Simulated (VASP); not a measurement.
Input of a VASP 6.6.1 run:

The input INCAR:

```
ALGO = Normal
EDIFF = 1E-6
EDIFFG = -0.01
ENCUT = 600
GGA = CA
IBRION = 2
ISIF = 3
ISMEAR = 0
KPAR = 4
LASPH = True
LCHARG = False
LREAL = False
LWAVE = False
NELM = 80
NSW = 90
PREC = Accurate
SIGMA = 0.03
```

The input KPOINTS:

```
k-points
0
Gamma
  6 6 5
```

File POSCAR:

```
SiO2
1.0
    4.9158000000      0.0000000000      0.0000000000
   -2.4579000000      4.2572076799      0.0000000000
    0.0000000000      0.0000000000      5.4091000000
Si O
3 6
Direct
    0.5303000000      0.0000000000      0.3333333333
    0.0000000000      0.5303000000      0.6666666667
    0.4697000000      0.4697000000      0.0000000000
    0.1462000000      0.4142000000      0.8810000000
    0.5858000000      0.7320000000      0.2143333333
    0.2680000000      0.8538000000      0.5476666667
    0.4142000000      0.1462000000      0.1190000000
    0.7320000000      0.5858000000      0.7856666667
    0.8538000000      0.2680000000      0.4523333333
```

Potentials or basis: VASP PAW LDA potentials, release 64 (Si, O).

The run is started by

```sh
$ cat potpaw_LDA.64/Si/POTCAR potpaw_LDA.64/O/POTCAR > POTCAR
$ mpirun -np 4 vasp_std > vasp.out
```

(1) Predict the space group after relaxing (to 0.05 Å).

(2) What does it give for the relaxed volume?

(3) Predict the relaxed cell.

(4) Estimate the band gap on the k mesh.

Answers

(1) P3_121 (No. 152).

(2) 12.20 Å³/atom.

(3) a = 4.862 Å, b = 4.862 Å, c = 5.365 Å, α = 90.00°, β = 90.00°, γ = 120.00°.

(4) 5.83 eV, indirect (least direct gap 6.12 eV).

Caveat: an odd mesh through Γ misses points on the zone boundary, where band edges often lie.

The LDA cell relaxation behind this (9 atoms in its input) needed 5.6 min of wall time on 4 MPI ranks of Intel Xeon Platinum 8259CL (Skylake/Cascade Lake). The host was shared, so the time is rough.
